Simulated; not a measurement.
The system is AlIr.

```
Ir Al
1.0
     2.99455    0.00000    0.00000
     0.00000    2.99455    0.00000
     0.00000    0.00000    2.99455
Ir Al
1 1
Direct
  0.50000 0.50000 0.50000
  0.00000 0.00000 0.00000
```

The cell comes from a database or a generator and needn't be the stable form of this composition.

```yaml
Program: an electronic-structure code
Task: relaxation of cell and atoms
Functional: B3LYP
Potentials_or_basis: built-in PAW
Cutoff: "420 eV (not typed: the program's choice for these potentials)"
k_mesh: 5 × 5 × 5
Occupations: fermi-dirac, width 0.05 eV
Spin: no spin polarisation
```

At the start: volume 13.43 Å³/atom.

**Question.** Where does the relaxation end?

**Answer.** It ends after 5 steps and the volume is 13.67 Å³/atom (+1.8 %); space group Pm-3m (No. 221, to 0.05 Å).

Step by step:
```csv
step,energy change (eV),largest force (eV/Å),volume (Å³)
1,0.0000,0.0000,26.85
2,-0.0050,0.0000,27.58
3,-0.0065,0.0000,27.35
4,-0.0065,0.0000,27.35
5,-0.0069,0.0000,27.35
```

Final structure:
```xyz
2
Lattice="3.0128 0.0000 0.0000 0.0000 3.0128 0.0000 0.0000 0.0000 3.0128" Properties=species:S:1:pos:R:3 pbc="T T T"
Ir    1.5064    1.5064    1.5064
Al    0.0000    0.0000    0.0000
```

Caveat: the plane-wave basis is chosen anew once the cell has moved, so the energies of steps on either side of that aren't comparable; the PAW data sets come from PBE, with cores solved anew for the run's functional, which leaves a small shift of forces and pressure.

A run of the B3LYP cell relaxation behind this (2 atoms in its input) took 2.2 min on 2 threads of Intel Xeon at 2.5 GHz (Skylake/Cascade Lake), with a peak memory of 0.74 GiB. Launch command: `dft run input.yaml --threads 2 --pin off --max-ram 5632MiB --backend cpu --events-out ev --progress --plain --runs-dir out`. The host was shared, and the program was a development build.
